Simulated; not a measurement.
Runs of the program on TiAu. It takes space group Pmma (No. 51, orthorhombic). Conventional cell: a = 4.615 Å, b = 2.955 Å, c = 4.948 Å, α = 90.00°, β = 90.00°, γ = 90.00°. Around Au (site symmetry mm2) lie 8 Ti at 2.83 to 2.90 Å and 4 Au at 2.89 to 2.96 Å. Ti (site symmetry mm2) is surrounded by 8 Au at 2.83 to 2.90 Å and 4 Ti at 2.91 to 2.96 Å. The cell is a database's computed one.

| task | level | spin | cell | k mesh | points for each segment of the path | gap on the mesh (eV) | pressure (GPa) | relaxed volume (Å³/atom) | largest force (eV/Å) |
| --- | --- | --- | --- | --- | --- | --- | --- | --- | --- |
| band structure | RPBE | off | as given | 6 × 9 × 6 | 14 | none | (a) | - | 0.26 |
| band structure | PBE | SOC, no magnetisation | as given | 5 × 7 × 5 | 14 | none | -0.1 | - | 0.30 |
| band structure | PBEsol | off | as given | 6 × 9 × 6 | 14 | none | -5.9 | - | 0.33 |
| relaxation of cell and atoms | RPBE | off | relaxed | 6 × 9 × 6 | - | - | 0.0 | 17.41 | - |
| band structure | LDA | off | as given | 6 × 9 × 6 | 14 | none | -10.3 | - | 0.33 |
| relaxation of cell and atoms | PBEsol | off | relaxed | 6 × 9 × 6 | - | none | 0.0 | (b) | 0.01 |
| band structure | LDA | SOC, no magnetisation | as given | 5 × 7 × 5 | 14 | none | (c) | - | 0.36 |
| band structure | PBEsol | SOC, no magnetisation | as given | 5 × 7 × 5 | 14 | none | -6.7 | - | 0.36 |
| relaxation of cell and atoms | LDA | off | relaxed | 6 × 9 × 6 | - | - | 0.0 | 15.77 | - |

Alike in all rows: potentials or basis built-in PAW; cutoff (eV) 420; smearing fermi-dirac 0.05 eV.

Question: Estimate the missing entries.

Answer: (a) 4.2; (b) 16.23; (c) -11.1.

Caveats: the PAW data sets come from PBE, with cores solved anew for the run's functional, which leaves a small shift of forces and pressure (some runs); spin-orbit coupling is left out, which moves the levels of the heavy elements (some runs); the plane-wave basis is chosen anew once the cell has moved, so the energies of steps on either side of that aren't comparable (some runs).

A k mesh can miss the band edges, and rows without SOC leave out spin-orbit coupling on Au.

A gap of «none» marks a metal or a gap under the smearing width.

Time and hardware: 9 timed runs behind this (inputs of 4 atoms) took 9.2 to 87 s of wall time each (median 28 s), on 2 threads of Intel Xeon Platinum 8259CL (Skylake/Cascade Lake). Among them: RPBE band structure, 9.2 s; PBEsol band structure, 9.5 s; RPBE cell relaxation, 27 s; PBEsol cell relaxation, 28 s; PBE band structure with spin-orbit coupling, 84 s; PBEsol band structure with spin-orbit coupling, 87 s. Launch command: `dft run input.yaml --threads 2 --pin off --max-ram 5632MiB --backend cpu --events-out ev --progress --plain --runs-dir out`. The times give a sense of scale, and aren't a controlled comparison. The hosts were shared, and the program was a development build.
